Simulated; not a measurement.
# Structures of Ta$_{3}$Au: which is lowest?

Plane-wave DFT with scalar-relativistic PAW potentials, cutoff 420 eV, Γ-centred meshes chosen by cell and gap, Gaussian smearing with energies taken to zero width. Every cell was relaxed (cell and atoms) in a run of its own, within the symmetry of its start. Functional: PBE.

Relaxed structures (starts from databases or built by putting these elements on another compound's sites):
A. Fm-3m, 4 atoms in the computed cell, a = 6.602 Å; sites (symmetry × multiplicity) Ta -43m × 8 + m-3m × 4, Au m-3m × 4; start: built
B. Pm-3m, 4 atoms in the computed cell, a = 4.154 Å; sites (symmetry × multiplicity) Ta 4/mm.m × 3, Au m-3m × 1; start: built
C. Pm-3n, 8 atoms in the computed cell, a = 5.239 Å; sites (symmetry × multiplicity) Ta -4m.2 × 6, Au m-3. × 2; start: database
D. P6_3/mmc, 8 atoms in the computed cell, a = 4.622 Å, c = 8.215 Å; sites (symmetry × multiplicity) Ta -6m2 × 2 + 3m. × 4, Au -6m2 × 2; start: built

Q: Rank them by energy. Could pressure change the order?

A:
```csv
structure,group,E − E(lowest) (meV/atom),V (Å³/atom),gap on mesh (eV)
C,Pm-3n,0.0,17.97,0.00
B,Pm-3m,59,17.93,0.00
A,Fm-3m,142,17.98,0.00
D,P6_3/mmc,406,19.00,0.00
```

C is lowest, 59 meV/atom under B. The two lowest differ in volume by under 3 %, too little for a first-order estimate of what pressure does to that pair (other pairs aren't weighed here); with rigid cells even 3 % in favour of the higher one would need about 17 GPa. Other structures may lie lower than all of these, and vibrations aren't counted.

Spin-orbit coupling is left out, which matters for the bands of heavy elements.

Timing: 4 timed runs behind this (PBE cell relaxation; inputs of 4 to 8 atoms) needed 42 s to 4.6 min of wall time each, on one thread of Arm Neoverse V1. Launch command: `dft run input.yaml --threads 1 --pin off --max-ram 2560MiB --backend cpu --events-out ev --progress --plain --runs-dir out`. The hosts were shared, so the times are rough. The program was a development build.
